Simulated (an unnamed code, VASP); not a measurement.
## Two plane-wave programs on TiS3

File INCAR:

```
SYSTEM = TiS3
PREC = Accurate
ENCUT = 600
EDIFF = 1E-6
ISMEAR = -1
SIGMA = 0.05
LREAL = .FALSE.
LASPH = .TRUE.
NELM = 80
ALGO = Normal
ISIF = 3
LWAVE = .FALSE.
LCHARG = .FALSE.
GGA = PS
IBRION = 2
NSW = 60
EDIFFG = -0.01
PSTRESS = 0
```

File KPOINTS:

```
regular mesh
0
G
  5 6 3
  0 0 0
```

POSCAR

```
TiS3
1.0
    4.9476000000      0.0000000000      0.0000000000
    0.0000000000      3.3787000000      0.0000000000
   -1.1595383790      0.0000000000      8.6707107643
Ti S
2 6
Direct
    0.7128000000      0.7500000000      0.8490000000
    0.2872000000      0.2500000000      0.1510000000
    0.1117000000      0.7500000000      0.3270000000
    0.8883000000      0.2500000000      0.6730000000
    0.2399000000      0.7500000000      0.9486000000
    0.7601000000      0.2500000000      0.0514000000
    0.5386000000      0.7500000000      0.3236000000
    0.4614000000      0.2500000000      0.6764000000
```

Contents of input.yaml:

```yaml
crystal:
  lattice:
    - [4.9476, 0.0, 0.0]
    - [0.0, 3.3787, 0.0]
    - [-1.159538379, 0.0, 8.6707107643]
  atoms:
    - { symbol: Ti, position: [0.7128, 0.75, 0.849] }
    - { symbol: Ti, position: [0.2872, 0.25, 0.151] }
    - { symbol: S, position: [0.1117, 0.75, 0.327] }
    - { symbol: S, position: [0.8883, 0.25, 0.673] }
    - { symbol: S, position: [0.2399, 0.75, 0.9486] }
    - { symbol: S, position: [0.7601, 0.25, 0.0514] }
    - { symbol: S, position: [0.5386, 0.75, 0.3236] }
    - { symbol: S, position: [0.4614, 0.25, 0.6764] }
hamiltonian:
  xc: pbesol
  pseudopotentials: { kind: paw }
kpoints:
  mp_grid: { grid: [5, 6, 3] }
scf:
  occupations: { method: fermi_dirac, width: 0.05 }
output:
  forces: true
  stress: true
  eigenvalues: true
relax:
  f_tol: 0.01
  max_steps: 40
  cell: { stress_tol: 0.05 }
```

Alike in both runs: task relaxation of cell and atoms; functional PBEsol; k mesh 5 × 6 × 3; occupations fermi-dirac, width 0.05 eV; no spin polarisation.

```csv
,VASP,unnamed code
version,VASP 6.6.1,unnamed code
potentials or method,"VASP PAW PBE potentials, release 64 (Ti_sv, S)",unnamed-code PAW
plane-wave cutoff (eV),600,420
valence electrons in the cell,60,60
```

The unnamed code gave:

| Item | Value |
| --- | --- |
| gap on the k mesh at the Fermi level, each at its own relaxed structure (eV) | 0.18 |
| relaxed volume (Å³/atom) | 18.11 |
| relaxed cell length with the largest relative difference (Å) | 4.895 |
| energy change over the relaxation (meV/atom) | -13 |

**Question.** Which values does VASP return?

**Answer.** gap on the k mesh at the Fermi level, each at its own relaxed structure (eV): 0.19; relaxed volume (Å³/atom): 18.14; relaxed cell length with the largest relative difference (Å): 4.899; energy change over the relaxation (meV/atom): -15.

Caveats: this functional lacks dispersion, which binds the layers, so the pressure and a relaxed spacing across them are unreliable; the PAW data sets were made with another functional, which shifts forces and pressure a little (VASP); an odd mesh through Γ misses points on the zone boundary, where band edges often lie (VASP); odd divisions of the mesh miss points on the zone boundary, where band edges often lie, so the gap on the mesh can be too wide (unnamed code); the plane-wave basis is chosen anew once the cell has moved, so the energies of steps on either side of that aren't comparable (unnamed code); the PAW data sets come from PBE, with cores solved anew for the run's functional, which leaves a small shift of forces and pressure (unnamed code).

How long it took:

- unnamed code: 17 s of wall time on 4 threads of an Arm Neoverse V2, started by `dft run input.yaml --threads 4 --pin off --max-ram 11264MiB --backend cpu --events-out ev --progress --plain --runs-dir out`.

Each time is that of a single run on a shared host, so it is rough. The unnamed code's time covers its whole relaxation, of 6 steps. The unnamed code was a development build.
